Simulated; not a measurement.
The system is PdRh.

```
Pd Rh
1.0
     1.37921    0.79629    4.49525
    -1.37921    0.79629    4.49525
     0.00000   -1.59258    4.49525
Pd Rh
1 1
Cartesian
  0.0000 0.0000 0.0000
  0.0000 0.0000 6.7429
```

The cell comes from a database or a generator and needn't be the stable form of this composition.

| Item | Value |
| --- | --- |
| Program | unnamed code |
| Task | relaxation of cell and atoms |
| Functional | PBEsol |
| Dispersion | D3(BJ) |
| Potentials or basis | built-in PAW |
| Cutoff | 420 eV (not typed: the program's choice for these potentials) |
| k mesh | 11 × 11 × 11 |
| Occupations | fermi-dirac, width 0.05 eV |
| Spin | no spin polarisation |

At the start: volume 14.81 Å³/atom.

Question: How do energy, volume and symmetry change on relaxing?

Answer: It ends after 5 steps and the volume is 13.62 Å³/atom (-8.0 %); space group R-3m (No. 166, to 0.05 Å).

The path:
```csv
step,energy change (eV),largest force (eV/Å),volume (Å³)
1,0.0000,0.0000,29.62
2,-0.0542,0.0000,25.61
3,-0.1454,0.0000,27.55
4,-0.1484,0.0000,27.25
5,-0.1473,0.0000,27.25
```

Final structure:
```
Pd Rh
1.0
     1.33988    0.77358    4.38154
    -1.33988    0.77358    4.38154
     0.00000   -1.54716    4.38154
Pd Rh
1 1
Direct
  0.00000 0.00000 0.00000
  0.50000 0.50000 0.50000
```

Caveat: the plane-wave basis is chosen anew once the cell has moved, so the energies of steps on either side of that aren't comparable; pairwise dispersion overbinds metals, which lowers pressure and volume; the PAW data sets come from PBE, with cores solved anew for the run's functional, which leaves a small shift of forces and pressure.

Timing: the PBEsol+D3(BJ) cell relaxation behind this (2 atoms in its input) took 26 s of wall time on 2 threads of Intel Xeon at 2.5 GHz (Skylake/Cascade Lake), with a peak memory of 0.42 GiB. Command: `dft run input.yaml --threads 2 --pin off --max-ram 5632MiB --backend cpu --events-out ev --progress --plain --runs-dir out`. The host was shared, so the time is rough. The program was a development build.
